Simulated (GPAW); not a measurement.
Wanted: an ASE script for a GPAW 26.7.0 run.

```yaml
Task: relaxation of cell and atoms
Functional: PBEsol
Potentials_or_basis: PAW data sets generated in the run's folder for this functional
Cutoff: 600 eV
Basis: pw
k_mesh: 11 × 11 × 11
Occupations: fermi-dirac, width 0.05 eV
Spin: no spin polarisation
Maxiter: 150
Optimizer: BFGS
Fmax: 0.02 eV/Å
Max_steps: 40
Convergence: density=1e-05 forces=0.0001
```

The structure of Ti lies in POSCAR:

```
Ti
1.0
   -1.6410000000      1.6410000000      1.6410000000
    1.6410000000     -1.6410000000      1.6410000000
    1.6410000000      1.6410000000     -1.6410000000
Ti
1
Direct
    0.0000000000      0.0000000000      0.0000000000
```

This isn't the form of Ti at room conditions, which is hcp.

The input as run:

run.py

```python
from ase.filters import FrechetCellFilter
from ase.io import read, write
from ase.optimize import BFGS
from gpaw import GPAW, PW, setup_paths

setup_paths.insert(0, '.')

atoms = read('POSCAR')

calc = GPAW(mode=PW(600),
            xc='PBEsol',
            kpts={'size': (11, 11, 11), 'gamma': True},
            occupations={'name': 'fermi-dirac', 'width': 0.05},
            nbands=14,
            convergence={'density': 1e-05, 'forces': 0.0001},
            maxiter=150,
            txt='gpaw.txt')
atoms.calc = calc
opt = BFGS(FrechetCellFilter(atoms), trajectory='relax.traj', logfile='-')
done = opt.run(fmax=0.02, steps=40)
calc.write('gs.gpw')
write('result.traj', atoms)
print('Converged:', done)
print('Cell:', atoms.cell.cellpar().round(4))
print('Volume:', round(atoms.get_volume(), 4))
print(atoms.get_scaled_positions().round(5))
```

Potentials or basis: PAW data sets generated in the run's folder for this functional, pw.

Run with:

```bash
$ gpaw-setup -f PBEsol Ti
$ OMP_NUM_THREADS=1 python run.py
```

It gave:

```yaml
Relaxed_volume: 16.47 Å³/atom
Relaxed_cell: a = 2.776 Å, b = 2.776 Å, c = 2.776 Å, α = 109.47°, β = 109.47°, γ = 109.47°
Space_group_after_relaxing_to_0.05_Å: Im-3m (No. 229)
Energy_gained_by_relaxing: 23.5 meV/atom
Ionic_steps: 4
Pressure_after_relaxing: 0.0 GPa
Band_gap_on_the_k_mesh: none (metal or under the smearing width)
```

Caveat: the real-space grid changes only in steps as the cell moves.

Run time: 33 s on 1 thread of Arm Neoverse V1, on a shared host, peak memory 0.17 GiB.
